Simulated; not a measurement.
I:

```
I
1.0
     0.00000    2.36560    3.90984
     2.19225    0.00000    3.90984
     2.19225    2.36560    0.00000
I
1
Cartesian
  0.0000 0.0000 0.0000
```

| Property | Result |
| --- | --- |
| Program | unnamed code |
| Task | relaxation of cell and atoms |
| Functional | RPBE |
| Dispersion | D3(BJ) |
| Potentials or basis | all-electron LAPW, scalar-relativistic |
| Basis error allowed | 0.001 eV/atom |
| k mesh | 9 × 9 × 9 |
| Occupations | fermi-dirac, width 0.05 eV |
| Spin | no spin polarisation |

At the start: volume 40.55 Å³/atom.

Task: Where does the relaxation end?

Result: Over 15 steps the energy falls by 330.2 meV/atom and the volume is 26.15 Å³/atom (-35.5 %); space group Fmmm (No. 69, to 0.05 Å).

The path:
| step | energy change (eV) | largest force (eV/Å) | volume (Å³) |
| --- | --- | --- | --- |
| 1 | 0.0000 | 0.0000 | 40.55 |
| 2 | -0.1367 | 0.0000 | 35.46 |
| 3 | -0.1847 | 0.0000 | 32.65 |
| 4 | -0.2354 | 0.0000 | 30.94 |
| 5 | -0.2828 | 0.0000 | 29.05 |
| 6 | -0.3129 | 0.0000 | 26.98 |
| 7 | -0.3225 | 0.0000 | 26.12 |
| 8 | -0.3278 | 0.0000 | 25.81 |
| 9 | -0.3289 | 0.0000 | 26.26 |
| 10 | -0.3293 | 0.0000 | 26.16 |
| 11 | -0.3293 | 0.0000 | 26.18 |
| 12 | -0.3293 | 0.0000 | 26.15 |
| 13 | -0.3293 | 0.0000 | 26.17 |
| 14 | -0.3302 | 0.0000 | 26.15 |
| 15 | -0.3302 | 0.0000 | 26.15 |

Final structure:
```yaml
crystal:
  lattice:
    - [0.00000, 2.15921, 2.88953]
    - [2.09559, 0.00000, 2.88953]
    - [2.09559, 2.15921, 0.00000]
  atoms:
    - { symbol: I, position: [0.00000, 0.00000, 0.00000] }
```

Caveat: the volume moved by over 15 %; an odd number of electrons without spin polarisation forces a metal; a magnetic or distorted state may lie lower; pairwise dispersion overbinds metals, which lowers pressure and volume.

The RPBE+D3(BJ) cell relaxation behind this took 74 s (wall time) on one thread of Intel Xeon Platinum 8488C (Sapphire Rapids), with a peak memory of 0.36 GiB. Launch command: `dft run input.yaml --threads 1 --pin off --max-ram 3072MiB --backend cpu --events-out ev --progress --plain --runs-dir out`. The host was shared, and the program was a development build.
